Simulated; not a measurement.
Runs of the program on RbCl. The structure is cubic, space group Pm-3m (No. 221). Conventional cell: a = 3.936 Å, b = 3.936 Å, c = 3.936 Å, α = 90.00°, β = 90.00°, γ = 90.00°. Rb (site symmetry m-3m) is surrounded by 8 Cl at 3.41 Å. Cl (site symmetry m-3m) is surrounded by 8 Rb at 3.41 Å. Measurements of this composition are mostly on another form, of space group No. 225.

| task | level | cell | cutoff (eV) | points for each segment of the path | target pressure (GPa) | gap on the mesh (eV) | pressure (GPa) |
| --- | --- | --- | --- | --- | --- | --- | --- |
| band structure | PBEsol | as given | 420 | 14 | - | 4.79 | (a) |
| relaxation of cell and atoms | PBE | relaxed | 420 | - | - | 4.78 | 0.0 |
| band structure | BLYP | as given | 420 | 14 | - | 5.02 | (b) |
| band structure | revPBE | as given | 420 | 14 | - | 5.26 | 2.4 |
| band structure | RPBE | as given | 420 | 14 | - | 5.32 | 2.8 |
| band structure | LDA | as given | 420 | 14 | - | 4.55 | -2.3 |
| relaxation of cell and atoms | PBE | relaxed to 30 GPa | 420 | - | 30 | 5.15 | 30.0 |
| band structure | PBE | as given | 420 | 14 | - | 4.99 | 0.9 |
| relaxation of cell and atoms | PBE | relaxed to 20 GPa | 420 | - | 20 | 5.53 | 20.0 |
| band structure | r2SCAN | as given | 500 | 14 | - | 5.77 | -0.1 |
| relaxation of cell and atoms | PBE | relaxed to 10 GPa | 420 | - | 10 | 5.94 | 10.0 |

Alike in all rows: potentials or basis built-in PAW; no spin polarisation; k mesh 7 × 7 × 7; smearing fermi-dirac 0.05 eV.

Question: Estimate the missing entries.

Answer: (a) -0.7; (b) 2.1.

Caveats: the PAW data sets come from PBE, with cores solved anew for the run's functional, which leaves a small shift of forces and pressure (some runs); odd divisions of the mesh miss points on the zone boundary, where band edges often lie, so the gap on the mesh can be too wide (some runs); the plane-wave basis is chosen anew once the cell has moved, so the energies of steps on either side of that aren't comparable (some runs).

A k mesh can miss the band edges, and the runs leave out spin-orbit coupling on Rb.

Cost: 11 timed runs behind this (inputs of 2 atoms) took 1.3 to 3.4 s of wall time each (median 1.6 s), on 2 threads of Arm Neoverse V2. Among them: LDA band structure, 1.3 s; revPBE band structure, 1.3 s; RPBE band structure, 1.4 s; PBE band structure, 1.6 s; r2SCAN band structure, 2.8 s; PBE cell relaxation (4 runs), 2.3 to 3.4 s each. Launch command: `dft run input.yaml --threads 2 --pin off --max-ram 5632MiB --backend cpu --events-out ev --progress --plain --runs-dir out`. Each time covers all that its run computed. The hosts were shared with other jobs. The program was a development build.
